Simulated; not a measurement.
## LuAu: from pressures at one cell to lattice constants

```
Lu Au
1.0
     3.49665    0.00000    0.00000
     0.00000    3.49665    0.00000
     0.00000    0.00000    3.49665
Lu Au
1 1
Cartesian
  1.7483 1.7483 1.7483
  0.0000 0.0000 0.0000
```

Conventional cell: a = 3.497 Å, b = 3.497 Å, c = 3.497 Å, α = 90.00°, β = 90.00°, γ = 90.00°. Lu (atom 1) is surrounded by 8 Au at 3.03 Å. Around Au (atom 2) lie 8 Lu at 3.03 Å.

Structure from Materials Project entry mp-11249 (possibly hypothetical), not relaxed further.

Spin–orbit coupling is left out, though it moves levels of the heavy atoms by tenths of an eV or more.

All-electron LAPW, scalar-relativistic.

The runs use a Γ-centred 12×12×12 k mesh, Fermi–Dirac smearing of 0.05 eV, basis error target 0.5 meV/atom, no spin polarisation.

With PBE, a Birch–Murnaghan fit over five volumes gives V0 = 22.05 Å³/atom, B0 = 95.4 GPa and B0′ = 4.69. At the listed cell (21.38 Å³/atom) the functionals give these pressures:

| functional | P (GPa) |
| --- | --- |
| PBE | 3.17 |
| LDA | -5.44 |
| PBEsol | -1.85 |
| r²SCAN | 0.49 |

(1) Taking the stiffness at this cell, B = B0 + B0′P = 110.2 GPa, to hold for all functionals, estimate each one's zero-pressure volume for this shape.

## Answers

(1) Murnaghan's form from the cell, V0 = V (1 − B0′P/B)^(−1/B0′), gives LDA 20.45, PBEsol 21.03, r²SCAN 21.47 Å³/atom, against 22.05 for PBE; in length, LDA -2.5 %, PBEsol -1.6 %, r²SCAN -0.9 % from PBE. Each functional's own stiffness differs, by 20 to 30 % at times, and the shifts of volume are uncertain by as much.

Run times: 8 timed runs behind this (inputs of 2 atoms) took 50 to 82 s of wall time each (median 59 s), on one thread of Arm Neoverse V1 (where recorded). Launch command of the longest: `dft run input.yaml --threads 1 --pin off --max-ram 2048MiB --backend cpu --events-out ev --progress --plain --runs-dir out`. Some hosts were shared with other jobs. The program was a development build.
